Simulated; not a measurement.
# YSn$_{3}$: eigenvalues along the path

```yaml
crystal:
  lattice:
    - [4.66600, 0.00000, 0.00000]
    - [0.00000, 4.66600, 0.00000]
    - [0.00000, 0.00000, 4.66600]
  atoms:
    - { symbol: Y, position: [0.00000, 0.00000, 0.00000] }
    - { symbol: Sn, position: [0.00000, 0.50000, 0.50000] }
    - { symbol: Sn, position: [0.50000, 0.00000, 0.50000] }
    - { symbol: Sn, position: [0.50000, 0.50000, 0.00000] }
```

Atom numbers follow the list: Y1, Sn2, Sn3, Sn4.

The cell is COD entry 4343790, as deposited and not checked against the literature; nothing was relaxed.

Spin polarisation is left out, and whether a magnetic state lies lower isn't shown here.

No spin–orbit coupling, which matters for the heavy atoms here.

These are results of an electronic-structure code, DFT, PBE, all-electron LAPW, scalar-relativistic, not measurements.

Sampling and basis: a Γ-centred 8×8×8 k mesh, Fermi–Dirac smearing of 0.03 eV, basis error target 1 meV/atom, no spin polarisation.

Path points, in fractions of the reciprocal vectors: Γ (0.000, 0.000, 0.000), X (0.000, 0.500, 0.000), M (0.500, 0.500, 0.000), R (0.500, 0.500, 0.500). Levels in eV from the Fermi level; bands 22 to 51, counted from the lowest band of the run. The gap is zero.

```
# k(1/Å) point b22 b23 b24 b25 b26 b27 b28 b29 b30 b31 b32 b33 b34 b35 b36 b37 b38 b39 b40 b41 b42 b43 b44 b45 b46 b47 b48 b49 b50 b51
0.000 Γ -21.66 -21.66 -21.66 -21.65 -21.53 -21.53 -21.48 -21.48 -21.48 -21.47 -21.47 -21.37 -21.37 -21.37 -21.36 -10.98 -5.27 -5.27 -3.14 -3.14 -3.14 1.24 1.24 1.24 1.31 1.87 1.87 1.87 1.94 1.94
0.084 - -21.65 -21.65 -21.65 -21.65 -21.53 -21.53 -21.48 -21.48 -21.48 -21.47 -21.47 -21.37 -21.37 -21.37 -21.36 -10.95 -5.45 -5.25 -3.13 -3.13 -2.99 1.00 1.00 1.17 1.24 1.41 1.97 2.15 2.15 2.67
0.168 - -21.65 -21.64 -21.64 -21.64 -21.53 -21.52 -21.48 -21.48 -21.48 -21.48 -21.47 -21.38 -21.38 -21.37 -21.37 -10.86 -5.88 -5.19 -3.10 -3.10 -2.64 0.46 0.64 0.64 1.25 1.67 2.08 2.65 2.65 3.43
0.252 - -21.65 -21.63 -21.63 -21.63 -21.53 -21.52 -21.49 -21.48 -21.48 -21.48 -21.47 -21.40 -21.40 -21.37 -21.37 -10.72 -6.41 -5.09 -3.04 -3.04 -2.21 -0.19 0.32 0.32 1.28 1.90 2.41 3.13 3.13 3.66
0.337 - -21.65 -21.62 -21.61 -21.61 -21.52 -21.51 -21.49 -21.49 -21.47 -21.47 -21.47 -21.41 -21.41 -21.38 -21.37 -10.52 -6.97 -4.97 -2.98 -2.98 -1.76 -0.78 0.06 0.06 1.30 2.01 2.69 3.25 3.25 3.45
0.421 - -21.65 -21.61 -21.59 -21.59 -21.52 -21.50 -21.50 -21.49 -21.47 -21.47 -21.47 -21.43 -21.43 -21.39 -21.37 -10.28 -7.51 -4.82 -2.92 -2.92 -1.30 -1.29 -0.14 -0.14 1.33 1.99 2.35 3.02 3.02 4.11
0.505 - -21.65 -21.59 -21.57 -21.57 -21.52 -21.51 -21.49 -21.49 -21.47 -21.47 -21.47 -21.45 -21.45 -21.40 -21.37 -9.99 -8.02 -4.66 -2.87 -2.87 -1.70 -0.81 -0.27 -0.27 1.35 1.53 2.30 2.77 2.77 5.03
0.589 - -21.65 -21.58 -21.54 -21.54 -21.52 -21.52 -21.49 -21.49 -21.49 -21.48 -21.47 -21.46 -21.46 -21.41 -21.37 -9.70 -8.45 -4.54 -2.83 -2.83 -1.98 -0.35 -0.35 -0.32 0.98 1.37 2.34 2.60 2.60 5.99
0.673 X -21.64 -21.58 -21.53 -21.52 -21.52 -21.52 -21.51 -21.51 -21.49 -21.47 -21.47 -21.46 -21.46 -21.41 -21.37 -9.55 -8.65 -4.50 -2.82 -2.82 -2.08 -0.37 -0.37 0.00 0.62 1.37 2.36 2.54 2.54 6.12
0.757 - -21.64 -21.57 -21.53 -21.52 -21.52 -21.52 -21.51 -21.51 -21.49 -21.47 -21.47 -21.46 -21.46 -21.41 -21.37 -9.52 -8.62 -4.69 -2.79 -2.65 -2.18 -0.66 -0.46 0.38 0.64 1.51 2.43 2.44 2.57 5.78
0.842 - -21.64 -21.57 -21.54 -21.53 -21.52 -21.51 -21.51 -21.50 -21.49 -21.47 -21.47 -21.46 -21.45 -21.41 -21.38 -9.45 -8.54 -5.12 -2.71 -2.51 -2.28 -0.85 -0.68 0.68 0.83 1.86 2.14 2.69 2.69 5.18
0.926 - -21.62 -21.57 -21.55 -21.54 -21.52 -21.51 -21.51 -21.49 -21.49 -21.47 -21.47 -21.46 -21.45 -21.41 -21.39 -9.34 -8.41 -5.63 -3.00 -2.57 -1.89 -0.93 -0.81 0.72 1.16 1.73 2.32 2.92 2.98 4.66
1.010 - -21.61 -21.57 -21.56 -21.54 -21.52 -21.51 -21.51 -21.49 -21.48 -21.48 -21.47 -21.46 -21.44 -21.41 -21.41 -9.18 -8.24 -6.14 -3.53 -2.39 -1.54 -1.16 -0.63 0.73 1.27 1.39 2.85 3.06 3.23 4.28
1.094 - -21.59 -21.57 -21.57 -21.54 -21.52 -21.51 -21.51 -21.50 -21.48 -21.48 -21.47 -21.46 -21.43 -21.43 -21.41 -8.98 -8.05 -6.63 -4.04 -2.17 -1.35 -1.24 -0.34 0.69 0.79 1.56 2.77 3.37 3.41 4.30
1.178 - -21.58 -21.57 -21.57 -21.54 -21.51 -21.51 -21.51 -21.50 -21.49 -21.48 -21.46 -21.46 -21.45 -21.42 -21.41 -8.74 -7.86 -7.08 -4.47 -1.92 -1.49 -1.01 0.00 0.36 0.63 1.68 2.31 3.23 3.99 4.80
1.262 - -21.58 -21.58 -21.56 -21.53 -21.51 -21.51 -21.50 -21.50 -21.49 -21.48 -21.47 -21.46 -21.46 -21.41 -21.41 -8.49 -7.70 -7.46 -4.77 -1.71 -1.58 -0.86 0.02 0.36 0.57 1.74 1.87 3.08 4.56 5.39
1.347 M -21.58 -21.58 -21.55 -21.53 -21.51 -21.51 -21.50 -21.50 -21.49 -21.48 -21.47 -21.46 -21.46 -21.41 -21.41 -8.35 -7.64 -7.64 -4.87 -1.61 -1.61 -0.80 -0.12 0.55 0.55 1.61 1.79 3.03 4.93 5.52
1.466 - -21.58 -21.57 -21.56 -21.53 -21.53 -21.50 -21.50 -21.50 -21.49 -21.48 -21.46 -21.46 -21.46 -21.42 -21.41 -8.62 -7.60 -7.45 -4.66 -1.79 -1.55 -0.94 0.14 0.33 0.53 1.76 1.94 3.16 4.35 5.17
1.585 - -21.59 -21.58 -21.56 -21.55 -21.54 -21.50 -21.50 -21.49 -21.48 -21.47 -21.46 -21.46 -21.44 -21.44 -21.40 -9.12 -7.46 -7.12 -4.10 -2.12 -1.41 -1.39 0.35 0.51 0.73 1.54 2.14 3.63 3.69 4.45
1.704 - -21.60 -21.60 -21.58 -21.56 -21.53 -21.50 -21.49 -21.48 -21.48 -21.47 -21.46 -21.46 -21.45 -21.42 -21.39 -9.63 -7.22 -6.74 -3.32 -2.45 -2.00 -1.13 0.52 0.75 0.90 1.45 2.06 2.98 4.13 4.15
1.823 - -21.62 -21.62 -21.60 -21.58 -21.52 -21.50 -21.49 -21.48 -21.48 -21.47 -21.47 -21.44 -21.42 -21.40 -21.39 -10.09 -6.89 -6.33 -2.71 -2.65 -2.30 -0.77 -0.04 0.60 1.41 1.90 2.06 2.61 3.77 4.19
1.942 - -21.63 -21.63 -21.62 -21.61 -21.52 -21.51 -21.49 -21.48 -21.48 -21.48 -21.47 -21.42 -21.40 -21.39 -21.38 -10.47 -6.48 -5.91 -2.94 -2.91 -1.43 -1.06 -0.31 0.77 1.71 1.83 2.27 2.98 3.21 3.72
2.061 - -21.65 -21.64 -21.64 -21.63 -21.52 -21.52 -21.48 -21.48 -21.48 -21.48 -21.47 -21.39 -21.38 -21.38 -21.37 -10.75 -5.99 -5.56 -3.13 -3.04 -2.02 -0.44 0.22 1.04 1.51 1.59 2.12 3.03 3.15 3.30
2.180 - -21.65 -21.65 -21.65 -21.65 -21.53 -21.53 -21.48 -21.48 -21.48 -21.47 -21.47 -21.38 -21.37 -21.37 -21.37 -10.92 -5.51 -5.34 -3.16 -3.12 -2.80 0.59 0.81 1.31 1.42 1.49 1.59 2.34 2.49 2.98
2.299 Γ -21.66 -21.66 -21.66 -21.65 -21.53 -21.53 -21.48 -21.48 -21.48 -21.47 -21.47 -21.37 -21.37 -21.37 -21.36 -10.98 -5.27 -5.27 -3.14 -3.14 -3.14 1.24 1.24 1.24 1.31 1.87 1.87 1.87 1.94 1.94
2.445 - -21.65 -21.65 -21.65 -21.64 -21.53 -21.53 -21.48 -21.48 -21.48 -21.47 -21.47 -21.38 -21.38 -21.38 -21.37 -10.89 -5.50 -5.50 -3.34 -2.78 -2.78 0.47 0.47 1.29 1.62 1.62 1.68 1.96 3.07 3.07
2.590 - -21.64 -21.63 -21.63 -21.62 -21.52 -21.52 -21.48 -21.48 -21.48 -21.47 -21.47 -21.40 -21.39 -21.39 -21.37 -10.64 -5.93 -5.93 -3.77 -1.96 -1.96 -0.58 -0.58 1.40 1.71 1.71 2.25 2.48 2.67 4.06
2.736 - -21.63 -21.61 -21.61 -21.59 -21.51 -21.51 -21.49 -21.49 -21.49 -21.47 -21.47 -21.43 -21.42 -21.42 -21.37 -10.22 -6.35 -6.35 -4.18 -1.56 -1.56 -0.87 -0.87 0.88 1.56 1.88 1.88 2.71 3.93 3.93
2.882 - -21.62 -21.59 -21.59 -21.56 -21.52 -21.52 -21.50 -21.48 -21.48 -21.47 -21.46 -21.46 -21.43 -21.43 -21.37 -9.67 -6.70 -6.70 -4.46 -2.33 -2.33 -0.66 0.26 0.26 1.72 2.11 2.11 3.33 3.82 3.82
3.028 - -21.61 -21.58 -21.58 -21.54 -21.54 -21.53 -21.52 -21.50 -21.48 -21.48 -21.46 -21.46 -21.42 -21.42 -21.37 -9.02 -6.96 -6.96 -4.56 -2.94 -2.94 -2.04 1.35 1.35 1.78 2.35 2.35 4.01 4.01 4.08
3.173 - -21.60 -21.58 -21.58 -21.56 -21.56 -21.54 -21.53 -21.51 -21.48 -21.48 -21.46 -21.46 -21.40 -21.40 -21.37 -8.31 -7.15 -7.15 -4.56 -3.39 -3.39 -3.18 1.52 2.08 2.08 2.64 2.64 3.45 4.66 4.66
3.319 - -21.59 -21.59 -21.59 -21.56 -21.56 -21.56 -21.55 -21.49 -21.49 -21.49 -21.46 -21.46 -21.38 -21.38 -21.38 -7.63 -7.25 -7.25 -4.81 -3.72 -3.66 -3.66 0.97 2.32 2.32 3.01 3.01 3.22 5.59 5.59
3.465 R -21.59 -21.59 -21.59 -21.56 -21.56 -21.56 -21.56 -21.49 -21.49 -21.49 -21.46 -21.46 -21.38 -21.38 -21.38 -7.29 -7.29 -7.29 -5.12 -3.75 -3.75 -3.75 0.70 2.36 2.36 3.19 3.19 3.19 5.93 5.93
3.584 - -21.59 -21.59 -21.59 -21.56 -21.56 -21.56 -21.56 -21.49 -21.49 -21.49 -21.46 -21.46 -21.38 -21.38 -21.38 -7.50 -7.33 -7.24 -4.88 -3.78 -3.72 -3.63 0.89 2.32 2.35 3.05 3.09 3.19 5.58 5.79
3.703 - -21.59 -21.59 -21.58 -21.56 -21.56 -21.55 -21.54 -21.50 -21.49 -21.48 -21.46 -21.46 -21.40 -21.39 -21.38 -7.94 -7.44 -7.08 -4.45 -3.79 -3.62 -3.20 1.30 2.24 2.28 2.62 2.92 3.20 4.67 5.43
3.822 - -21.60 -21.58 -21.56 -21.56 -21.55 -21.53 -21.52 -21.51 -21.49 -21.47 -21.46 -21.46 -21.42 -21.40 -21.38 -8.40 -7.65 -6.82 -4.09 -3.65 -3.46 -2.42 1.47 1.82 2.07 2.26 3.02 3.20 3.87 4.80
3.941 - -21.60 -21.57 -21.56 -21.55 -21.55 -21.52 -21.51 -21.50 -21.49 -21.46 -21.46 -21.46 -21.44 -21.41 -21.39 -8.81 -7.92 -6.45 -3.77 -3.28 -3.23 -1.44 0.76 1.26 1.64 2.21 3.03 3.34 3.57 4.34
4.060 - -21.61 -21.57 -21.56 -21.54 -21.54 -21.53 -21.50 -21.49 -21.48 -21.47 -21.46 -21.46 -21.44 -21.43 -21.39 -9.13 -8.20 -5.98 -3.45 -2.93 -2.70 -0.43 -0.38 0.98 1.04 2.08 2.60 2.98 3.82 4.36
4.179 - -21.63 -21.57 -21.55 -21.53 -21.53 -21.52 -21.50 -21.49 -21.48 -21.48 -21.47 -21.46 -21.44 -21.42 -21.39 -9.36 -8.44 -5.42 -3.15 -2.59 -1.95 -1.46 0.37 0.41 0.72 1.91 2.26 2.73 3.22 4.75
4.298 - -21.64 -21.57 -21.54 -21.53 -21.52 -21.52 -21.51 -21.50 -21.49 -21.47 -21.47 -21.46 -21.45 -21.41 -21.38 -9.50 -8.59 -4.83 -2.91 -2.37 -2.25 -1.08 -0.13 0.43 0.63 1.61 2.37 2.55 2.59 5.45
4.417 X -21.64 -21.58 -21.53 -21.52 -21.52 -21.52 -21.51 -21.51 -21.49 -21.47 -21.47 -21.46 -21.46 -21.41 -21.37 -9.55 -8.65 -4.50 -2.82 -2.82 -2.08 -0.37 -0.37 0.00 0.62 1.37 2.36 2.54 2.54 6.12
5.369 R -21.59 -21.59 -21.59 -21.56 -21.56 -21.56 -21.56 -21.49 -21.49 -21.49 -21.46 -21.46 -21.38 -21.38 -21.38 -7.29 -7.29 -7.29 -5.12 -3.75 -3.75 -3.75 0.70 2.36 2.36 3.19 3.19 3.19 5.93 5.93
5.453 - -21.59 -21.59 -21.59 -21.56 -21.56 -21.56 -21.56 -21.49 -21.49 -21.49 -21.46 -21.46 -21.38 -21.38 -21.38 -7.36 -7.31 -7.31 -4.99 -3.81 -3.69 -3.69 0.80 2.33 2.36 3.13 3.13 3.18 5.87 5.87
5.538 - -21.59 -21.59 -21.59 -21.56 -21.56 -21.56 -21.55 -21.49 -21.49 -21.49 -21.46 -21.46 -21.38 -21.38 -21.38 -7.54 -7.35 -7.35 -4.64 -3.97 -3.53 -3.53 1.05 2.26 2.40 2.95 2.95 3.15 5.22 5.72
5.622 - -21.59 -21.59 -21.58 -21.56 -21.56 -21.55 -21.54 -21.50 -21.49 -21.49 -21.46 -21.46 -21.39 -21.39 -21.39 -7.75 -7.42 -7.42 -4.18 -4.15 -3.26 -3.26 1.35 2.15 2.53 2.64 2.64 3.11 4.35 5.57
5.706 - -21.58 -21.58 -21.58 -21.55 -21.55 -21.53 -21.53 -21.50 -21.49 -21.49 -21.46 -21.46 -21.40 -21.39 -21.39 -7.95 -7.49 -7.49 -4.40 -3.55 -2.92 -2.92 1.55 2.04 2.20 2.20 2.87 3.01 3.46 5.49
5.790 - -21.58 -21.58 -21.57 -21.54 -21.54 -21.52 -21.52 -21.51 -21.49 -21.49 -21.47 -21.46 -21.42 -21.40 -21.40 -8.12 -7.55 -7.55 -4.59 -2.88 -2.53 -2.53 1.62 1.68 1.68 1.94 2.34 3.11 3.41 5.46
5.874 - -21.58 -21.58 -21.56 -21.53 -21.53 -21.52 -21.51 -21.50 -21.49 -21.49 -21.47 -21.46 -21.43 -21.41 -21.41 -8.25 -7.60 -7.60 -4.75 -2.15 -2.12 -2.12 1.16 1.16 1.40 1.63 1.86 3.06 4.05 5.48
5.958 - -21.58 -21.58 -21.55 -21.53 -21.52 -21.52 -21.50 -21.50 -21.50 -21.49 -21.48 -21.46 -21.45 -21.41 -21.41 -8.32 -7.63 -7.63 -4.84 -1.76 -1.76 -1.38 0.50 0.73 0.73 1.62 1.81 3.04 4.65 5.51
6.043 M -21.58 -21.58 -21.55 -21.53 -21.51 -21.51 -21.50 -21.50 -21.49 -21.48 -21.47 -21.46 -21.46 -21.41 -21.41 -8.35 -7.64 -7.64 -4.87 -1.61 -1.61 -0.80 -0.12 0.55 0.55 1.61 1.79 3.03 4.93 5.52
```

Time and hardware: the run behind this (4 atoms in its input) took 40 s of wall time on one thread (processor not recorded). The program was a development build.
